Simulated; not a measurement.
The system is Gd2O3.

```xyz
5
Lattice="3.7285 0.0000 0.0000 -1.8643 3.2290 0.0000 0.0000 0.0000 5.8941" Properties=species:S:1:pos:R:3 pbc="T T T"
Gd    0.0000    2.1527    1.4610
Gd    1.8643    1.0763    4.4331
O     0.0000    2.1527    3.8058
O     1.8643    1.0763    2.0884
O     0.0000    0.0000    0.0000
```

The cell comes from a database or a generator and needn't be the stable form of this composition.

Base run:

```yaml
Program: an electronic-structure code
Functional: PBE0
Potentials_or_basis: built-in PAW
Cutoff: "420 eV (not typed: the program's choice for these potentials)"
k_mesh: 6 × 6 × 4
Occupations: fermi-dirac, width 0.05 eV
Spin: collinear spin, ferromagnetic start
Starting_moments: "[7.0, 7.0, 0.0, 0.0, 0.0] μB"
```

Its results: band gap on the k mesh 5.98 eV, indirect (least direct gap 6.32 eV); pressure 0.0 GPa; net moment 14.00 μB per cell; site moments Gd +6.85; O -0.02 μB; largest force 0.132 eV/Å.

Problem. The run is repeated on the same cell with these changes: functional from PBE0 to HSE06. What comes out?

Solution. Band gap on the k mesh 5.24 eV, indirect (least direct gap 5.60 eV); pressure -0.1 GPa; net moment 14.00 μB per cell; site moments Gd +6.85; O -0.02 μB; largest force 0.144 eV/Å.

Caveats: the magnetic or orbital state may not be the lowest; spin-orbit coupling is left out, which moves the levels of the heavy elements; the PAW data sets come from PBE, with cores solved anew for the run's functional, which leaves a small shift of forces and pressure; the thresholds are loose for stress.

Wall-clock times with 5 atoms in the input: HSE06 band structure, 3.5 min; PBE0 band structure, 3.6 min. They ran on one NVIDIA H100 GPU, with 2 threads of AMD EPYC 7R13 (Zen 3). This isn't a like-for-like benchmark. The hosts were shared, and the program was a development build.
